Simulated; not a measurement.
Here is a calculation.

File input.yaml:

```yaml
crystal:
  lattice:
    - [3.63966418, 0.0, 0.0]
    - [-1.81983209, 3.1520416411, 0.0]
    - [0.0, 0.0, 6.05556247]
  atoms:
    - { symbol: Hf, position_ang: [0.0, 0.0, 0.0] }
    - { symbol: S, position_ang: [-2.0e-10, 2.1013610942, 1.4294031071] }
    - { symbol: S, position_ang: [1.8198320902, 1.0506805469, 4.6261593629] }
kpoints:
  mp_grid: { grid: [8, 8, 5] }
scf:
  occupations: { method: fermi_dirac, width: 0.05 }
hamiltonian:
  xc: pbesol
  pseudopotentials:
    kind: all_electron
    lapw: { basis_error: 0.002 }
    dirac_shells: { Hf: ["4p", "4d"], S: ["2p"] }
  hubbard:
    sites: [{ species: Hf, l: d, u_eff: 5.3 }]
    double_counting: amf
    projectors: ortho-atomic
output:
  forces: true
  stress: true
relax:
  f_tol: 0.01
  max_steps: 60
  cell: {}
```

Potentials or basis: all-electron LAPW, inner shells corrected to Dirac's equation.

Run with:

```bash
$ dft run input.yaml --threads 2 --pin off --max-ram 6144MiB --backend cpu --events-out ev --progress --plain --runs-dir out
```

Question: Predict the space group after relaxing (to 0.05 Å).

Answer: P-3m1 (No. 164).

Question: What does it give for the relaxed cell?

Answer: a = 3.616 Å, b = 3.616 Å, c = 5.966 Å, α = 90.00°, β = 90.00°, γ = 120.00°.

Question: Estimate the band gap on the k mesh.

Answer: 1.35 eV.

Question: Estimate the relaxed volume.

Answer: 22.52 Å³/atom.

Step by step:
```csv
step,energy change (eV),largest force (eV/Å),volume (Å³)
1,0.0000,0.0237,69.47
2,-0.0004,0.0655,67.41
3,-0.0034,0.0008,68.16
4,-0.0035,0.0001,67.97
5,-0.0037,0.0008,67.68
6,-0.0037,0.0001,67.55
7,-0.0036,0.0000,67.55
```

Caveat: spin-orbit coupling is left out, which moves the levels of the heavy elements; an odd mesh through Γ misses points on the zone boundary, where band edges often lie; this functional lacks dispersion, which binds the layers, so the pressure and a relaxed spacing across them are unreliable.

The PBEsol+U cell relaxation behind this (3 atoms in its input) took 19 s on 2 threads of AMD EPYC 9R45 (Zen 5), with a peak memory of 0.5 GiB. The host was shared with other jobs. The program was a development build.
